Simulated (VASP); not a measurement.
ZnPt:

```xyz
2
Lattice="2.8640 0.0000 0.0000 0.0000 2.8640 0.0000 0.0000 0.0000 3.5100" Properties=species:S:1:pos:R:3 pbc="T T T"
Zn    1.4320    1.4320    1.7550
Pt    0.0000    0.0000    0.0000
```

- Program: VASP 6.6.1
- Task: relaxation of cell and atoms
- Functional: PBEsol
- Potentials or basis: VASP PAW PBE potentials, release 64 (Zn, Pt)
- Cutoff: 600 eV
- k mesh: 14 × 14 × 10
- Occupations: methfessel-paxton, width 0.1 eV
- Spin: no spin polarisation

At the start: pressure -5.4 GPa; volume 14.40 Å³/atom.

Task: Where does the relaxation end?

Result: Over 3 steps the energy falls by 7.0 meV/atom and the volume is 14.00 Å³/atom (-2.8 %); space group P4/mmm (No. 123, to 0.05 Å).

Step by step:
| step | energy change (eV) | largest force (eV/Å) | pressure (GPa) | volume (Å³) |
| --- | --- | --- | --- | --- |
| 1 | 0.0000 | 0.0000 | -5.36 | 28.79 |
| 2 | 0.0192 | 0.0000 | 9.51 | 26.83 |
| 3 | -0.0139 | 0.0000 | -0.06 | 28.00 |

Final structure:
```xyz
2
Lattice="2.8367 0.0000 0.0000 0.0000 2.8367 0.0000 0.0000 0.0000 3.4792" Properties=species:S:1:pos:R:3 pbc="T T T"
Zn    1.4184    1.4184    1.7396
Pt    0.0000    0.0000    0.0000
```

Caveat: the PAW data sets were made with another functional, which shifts forces and pressure a little.

Run time: the PBEsol cell relaxation behind this (2 atoms in its input) took 72 s of wall time on one MPI rank of Intel Xeon 6975P-C (Granite Rapids). Command: `mpirun -np 1 vasp_std > vasp.out`. The host was shared with other jobs.
